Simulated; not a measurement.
# BaHg (Pm-3m): reference runs

Reference runs on BaHg: the cell as given and a disturbed copy.

All numbers are computed with an electronic-structure code; they aren't measurements. Logs are shortened: lines on timing, memory, paths and dates and some standing lists are left out, and cuts for length are marked.

## (1) The structure

It takes space group Pm-3m (No. 221, cubic). The conventional cell has a = 4.179 Å, b = 4.179 Å, c = 4.179 Å, α = 90.00°, β = 90.00°, γ = 90.00°. Hg (site symmetry m-3m) is surrounded by 8 Ba at 3.62 Å. Ba (site symmetry m-3m) is surrounded by 8 Hg at 3.62 Å.

The cell comes from a database or a generator and needn't be the stable form of this composition.

## (2) Single point, PBE

input.yaml reads:

```yaml
crystal:
  lattice:
    - [4.17876004, 0.0, 0.0]
    - [0.0, 4.17876004, 0.0]
    - [0.0, 0.0, 4.17876004]
  atoms:
    - { symbol: Hg, position: [0.5, 0.5, 0.5] }
    - { symbol: Ba, position: [0.0, 0.0, 0.0] }
kpoints:
  mp_grid: { grid: [7, 7, 7] }
scf:
  occupations: { method: fermi_dirac, width: 0.05 }
hamiltonian:
  xc: pbe
  pseudopotentials: { kind: all_electron, lapw: { basis_error: 0.001 } }
output:
  forces: true
  stress: true
  eigenvalues: true
  populations: true
```

Potentials or basis: all-electron LAPW, scalar-relativistic.

Launch:

```sh
> dft run input.yaml --threads 1 --pin off --max-ram 3072MiB --backend cpu --events-out ev --progress --plain --runs-dir out
```

Output:

```text
Warning: RAYON_NUM_THREADS=1 ignored (pool sized by the plan → 1); use --threads N
Hg: projections on atomic orbitals take those of the free atom 1s2 2s2 2p6 3s2 3p6 3d10 4s2 4p6 4d10 4f14 5s2 5p6 5d10 6s2, of charge +0.00 (hamiltonian.pseudopotentials.projection_atoms)
Ba: projections on atomic orbitals take those of the free atom 1s2 2s2 2p6 3s2 3p6 3d10 4s2 4p6 4d10 5s2 5p6 6s2, of charge +0.00 (hamiltonian.pseudopotentials.projection_atoms)
LAPW: plane waves up to 5.816 Å⁻¹, error target 1.0e-3 eV per atom; small_component_spin mean_spin; Ba in spheres of 1.721 Å, 28 of its electrons in bands, Dirac shells []; Hg in spheres of 1.898 Å, 34 of its electrons in bands, Dirac shells [] (how accurate: hamiltonian.pseudopotentials.lapw.basis_error, Limitations)
Engine: dft, aarch64-unknown-linux-gnu
Pseudopotentials: kind: all_electron
Pseudopotential: Hg, LAPW, valence charge 34, lapw/all_electron/scalar/gaussian/Hg, Koelling and Harmon's equation, gaussian nucleus
Pseudopotential: Ba, LAPW, valence charge 28, lapw/all_electron/scalar/gaussian/Ba, Koelling and Harmon's equation, gaussian nucleus
Functional definition: PBE
  parameter kappa = 0.804
  parameter beta = 0.06672455060314922
  exchange = pbe_x(kappa = kappa, mu = beta*pi^2/3)
  correlation = pbe_c(beta = beta)
Crystal: 2 atoms, lattice volume = 72.970 Å³
Basis set: ecut = 128.87394818139163 eV, 251 PW (Γ), exchange–correlation at level 2
Bands: 38, of which v1, the nominal top of the filled ones, is band 31 counted from 1 (30 counted from 0)
Symmetry: 48 space group operations
Space group: Pm-3m (ITA 221), of the structure as read, at distance tolerance 4.2e-5 Å
k-points: 20 of 343
Non-local potential: Hg, projectors of the file, none
Non-local potential: Ba, projectors of the file, none
Initial density: superposition of atomic densities (chi_scale 0.1, normalization cell, long waves kept (reshape's long-wave potential 0.00 eV rms))
Initial wavefunctions: plane waves of lowest kinetic energy (no species holds an atomic orbital)
Functional: x = pbe(κ = 0.804, μ = 0.2195149727645171), c = pbe(β = 0.06672455060314922)
iter 1 solved again at ethr=8.52e-5 eV; its pass at ethr=1.00e-1 eV (dr2=5.28e-2 eV) is discarded
SCF iter   1: F=—  HF=-755203.457661 eV  |F-HF|=—  |Δ(HF+E_count)|=         —  Δρ=6.16e-3  dr2=5.29e-2  ethr=8.52e-5  ⟨swp⟩=3.0  Hψ=4870  notcnv=0
preconditioner: auto → Resta (q_TF=auto, 2.655 Å⁻¹)  ε∞=4.1  [insulator: Δε(μ)=0.177 eV  Ē_g=11.056 eV  σ=0.050 eV  W_gap=0.58  n_scr=26 (ndim 8)  ℏωp=19.4 eV  f_vac=0.000  D(μ)=1.67/eV (n_scr^D=6)  ε∞_Penn≈4.1]
SCF iter   2: F=—  HF=-755203.260900 eV  |F-HF|=—  |Δ(HF+E_count)|=   1.97e-1  Δρ=2.57e-3  dr2=6.91e-3  ethr=8.52e-5  ⟨swp⟩=3.0  Hψ=2712  notcnv=0
SCF iter   3: F=—  HF=-755203.222928 eV  |F-HF|=—  |Δ(HF+E_count)|=   3.80e-2  Δρ=2.03e-3  dr2=3.46e-3  ethr=1.11e-5  ⟨swp⟩=3.0  Hψ=2512  notcnv=0
SCF iter   4: F=—  HF=-755203.225049 eV  |F-HF|=—  |Δ(HF+E_count)|=   2.12e-3  Δρ=1.19e-3  dr2=1.32e-3  ethr=5.58e-6  ⟨swp⟩=2.8  Hψ=2466  notcnv=0
SCF iter   5: F=—  HF=-755203.226363 eV  |F-HF|=—  |Δ(HF+E_count)|=   1.31e-3  Δρ=4.12e-4  dr2=1.91e-4  ethr=2.14e-6  ⟨swp⟩=3.0  Hψ=2478  notcnv=0
iter 6 solved again at ethr=3.13e-9 eV; its pass at ethr=3.07e-7 eV (dr2=1.94e-6 eV) is discarded
SCF iter   6: F=—  HF=-755203.226506 eV  |F-HF|=—  |Δ(HF+E_count)|=   1.43e-4  Δρ=4.22e-5  dr2=1.94e-6  ethr=3.13e-9  ⟨swp⟩=2.0  Hψ=4042  notcnv=0
SCF iter   7: F=—  HF=-755203.226524 eV  |F-HF|=—  |Δ(HF+E_count)|=   1.75e-5  Δρ=1.07e-5  dr2=1.79e-7  ethr=3.13e-9  ⟨swp⟩=3.0  Hψ=2546  notcnv=0
SCF iter   8: F=-755203.226522 eV  HF=-755203.226522 eV  |F-HF|=1.97e-8  |Δ(HF+E_count)|=   1.19e-6  Δρ=7.44e-6  dr2=7.37e-8  ethr=2.89e-10  ⟨swp⟩=3.0  Hψ=2472  notcnv=0
SCF 1 converged in 8 iterations: F = -755203.226522 eV  dr2 = 7.37e-8
SCF converged after 8 iterations
Free energy (F): -755203.226522 eV
Harris-Foulkes:  -755203.226522 eV  (|F-HF|=1.97e-8)
Internal energy: -755203.212595 eV  (E = F + TS)
E sigma→0 (E₀):  -755203.219559 eV
Entropy (-TS):   -0.013928 eV (-6.964 meV/atom)
Fermi energy:    12.714139 eV
--- Per-component energies (eV) ---
  E_band       = -3717.355807
  E_kinetic    = 846609.925241
  E_xc         = -15529.074993
  E_electrostatic = -1586284.062842  (all electrons and nuclei)
  E_smearing   = -0.013928  (= −TS)
  E_closure    = 0.000000  (closes the sum)
  E_atoms      = -755200.072481  (free atoms, spherical and without spin; not in F)
  Σ components = -755203.226522   (vs F -755203.226522, Δ=0.00e0)
  Basis errors (estimates in eV, not in F): energy 3.0e-4 per atom: plane waves 2.7e-4 (1.4e-4 summed), levels above the bands 6.3e-52, relativity 3.0e-8, radial functions 2.7e-5, core shells 4.1e-10; eigenvalues (radial functions only) 3.3e-6; not estimated: angular momenta, meshes, grids; target (lapw.basis_error) 1.0e-3; muffin-tin radii Ba 1.721 Å, Hg 1.898 Å
--- Forces (eV/Å), atoms counted from 1 ---
  atom   1  Hg     0.00000000    -0.00000000     0.00000000
  atom   2  Ba     0.00000000    -0.00000000    -0.00000000
  max |Σ_I F_I| component: 2.14e-31 eV/Å
--- Stress (GPa, compression-positive) ---
        0.470609       0.000000       0.000000
        0.000000       0.470609       0.000000
        0.000000       0.000000       0.470609
  P = ⅓ Tr σ = 0.4706 GPa (4.706 kbar)
--- Band table (eV; the first three rows and the last of 20) ---
  k-point 0: bands = ["-225.6024", "-162.7211", "-162.7211", "-162.7211", "-102.4397", "-80.4428", "-80.4399", "-80.4399", "-80.4399", "-80.4377", "-80.4377", "-80.4377", "-71.5014", "-71.5014", "-71.4965", "-71.4965", "-71.4965", "-50.8597", "-50.8597", "-50.8597", "-15.6792", "-0.7002", "-0.7002", "-0.7002", "5.5458", "5.5458", "5.7633", "5.7633", "5.7633", "6.6489", "13.5970", "13.5970", "16.3863", "16.3863", "16.3863", "17.5445", "17.5445", "17.5445"]
  k-point 1: bands = ["-225.6024", "-162.7211", "-162.7211", "-162.7211", "-102.4397", "-80.4428", "-80.4399", "-80.4399", "-80.4399", "-80.4377", "-80.4377", "-80.4377", "-71.5014", "-71.5013", "-71.4965", "-71.4965", "-71.4965", "-50.8598", "-50.8597", "-50.8597", "-15.6729", "-0.8107", "-0.6939", "-0.6939", "5.5547", "5.5963", "5.7625", "5.7625", "5.7666", "6.8933", "13.4607", "13.6221", "15.7036", "15.7036", "15.7043", "17.5309", "18.1754", "18.1754"]
  k-point 2: bands = ["-225.6024", "-162.7211", "-162.7211", "-162.7211", "-102.4397", "-80.4428", "-80.4399", "-80.4399", "-80.4399", "-80.4377", "-80.4377", "-80.4377", "-71.5013", "-71.5013", "-71.4965", "-71.4965", "-71.4965", "-50.8599", "-50.8597", "-50.8597", "-15.6586", "-1.0442", "-0.6796", "-0.6796", "5.5747", "5.7075", "5.7616", "5.7616", "5.7743", "7.5427", "12.3344", "13.6830", "14.8772", "14.8772", "16.1763", "17.5002", "18.5366", "18.8842"]
  k-point 19: bands = ["-225.6024", "-162.7211", "-162.7211", "-162.7211", "-102.4397", "-80.4428", "-80.4399", "-80.4399", "-80.4399", "-80.4377", "-80.4377", "-80.4377", "-71.5013", "-71.5013", "-71.4965", "-71.4965", "-71.4965", "-50.8600", "-50.8600", "-50.8600", "-15.5876", "-1.0554", "-1.0554", "-1.0551", "5.7102", "5.7404", "5.7404", "5.9283", "5.9283", "9.3339", "11.7436", "11.7436", "12.3361", "17.4348", "17.4348", "17.5769", "19.6103", "19.6103"]
--- Löwdin populations: 2 sites ---
  site symbol       q [e]
     0     Hg     79.7541
     1     Ba     55.1459
  spilling = 0.008088 (of n_electrons = 136.000000)
```

It took 6.1 s on 1 thread of Arm Neoverse V2, shared host; peak memory 0.28 GiB.

Results:

```
Free energy            : -755203.2265 eV
Pressure               : 0.5 GPa
Band gap on the k mesh : none (metal or under the smearing width)
```

Spin-orbit coupling is left out, which matters for the levels of Ba, Hg.

## (3) Single point, PBE (atoms moved at random, drawn with an rms of 0.05 Å)

Edit input.yaml of step 2 so:

```diff
@@ -6,4 +6,4 @@
   atoms:
-    - { symbol: Hg, position: [0.5, 0.5, 0.5] }
-    - { symbol: Ba, position: [0.0, 0.0, 0.0] }
+    - { symbol: Hg, position: [0.502838, 0.50147, 0.4973] }
+    - { symbol: Ba, position: [0.010082, -0.008143, -0.004669] }
 kpoints:
```

Potentials or basis: all-electron LAPW, scalar-relativistic.

Launch:

```sh
> dft run input.yaml --threads 1 --pin off --max-ram 3072MiB --backend cpu --events-out ev --progress --plain --runs-dir out
```

It took 75 s on 1 thread of Arm Neoverse V2, shared host; peak memory 0.56 GiB.

It converged, with:

```yaml
Free_energy: -755203.2246 eV
Pressure: 0.5 GPa
Largest_force: 0.074 eV/Å
Band_gap_on_the_k_mesh: none (metal or under the smearing width)
```

Forces on the atoms (eV/Å):
```
Hg   0.044 -0.058 -0.012
Ba  -0.044  0.058  0.012
```

Levels at points of the mesh, in eV from the Fermi level:
```csv
k point,band 29,band 30,band 31,band 32,band 33,band 34
"(0.00, 0.00, 0.00)",-6.95,-6.06,0.88,0.88,3.67,3.67
```

Spin-orbit coupling is left out, which matters for the levels of Ba, Hg.
